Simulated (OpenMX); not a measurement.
# MnSe under changes of volume

One of the cells (20.443 Å³/atom); the others are scaled copies at fixed shape and fractional positions:

```
CELL_PARAMETERS angstrom
0.00000 2.73429 2.73429
2.73429 0.00000 2.73429
2.73429 2.73429 0.00000
ATOMIC_POSITIONS crystal
Se 0.50000 0.50000 0.50000
Mn 0.00000 0.00000 0.00000
```

The cell is a database's computed one.

* Program: OpenMX 3.8.5
* Functional: LDA
* Potentials or basis: OpenMX 2013 LDA set, Se7.0-s3p2d2, Mn6.0-s3p2d2, fixed grid of 40 × 40 × 40 points
* k mesh: 9 × 9 × 9
* Occupations: fermi-dirac, width 0.05 eV
* Spin: collinear spin, ferromagnetic start
* Starting moments: [0.0, 4.0] μB

```csv
volume (Å³/atom),energy over the lowest point (meV/atom),moment (μB per cell)
19.216,0.00,4.50
19.625,16.25,4.57
20.034,34.73,4.61
20.443,55.54,4.65
20.851,78.31,4.69
21.260,102.78,4.73
21.669,?,?
```

**Question.** What does the run at 21.669 Å³/atom give?

**Answer.** Energy over the lowest point 128.76 meV/atom; moment 4.76 μB per cell.

Worked out: A Birch-Murnaghan fit of order 3 (a polynomial in V^(-2/3)) to the other rows has no minimum within the range. It gives 128.95 meV/atom at 21.669 Å³/atom, against the run's 128.76. A parabola through the other rows of the moment, of slope 0.0626 μB per Å³/atom there, extrapolates to 4.76 μB, against the run's 4.76.

Energies are extrapolated to zero smearing.

Caveats: the basis of atomic orbitals isn't converged, which shifts pressures, moduli and gaps; a cell with one magnetic atom can't hold antiferromagnetic order, which such compounds often take.

Timing: 7 timed runs behind this (LDA single point; inputs of 2 atoms) took 2.5 to 2.8 min of wall time each (median 2.6 min), on one thread of Arm Neoverse V1. Launch command: `openmx MnSe.dat -nt 1 > MnSe.std`. The hosts were shared with other jobs.
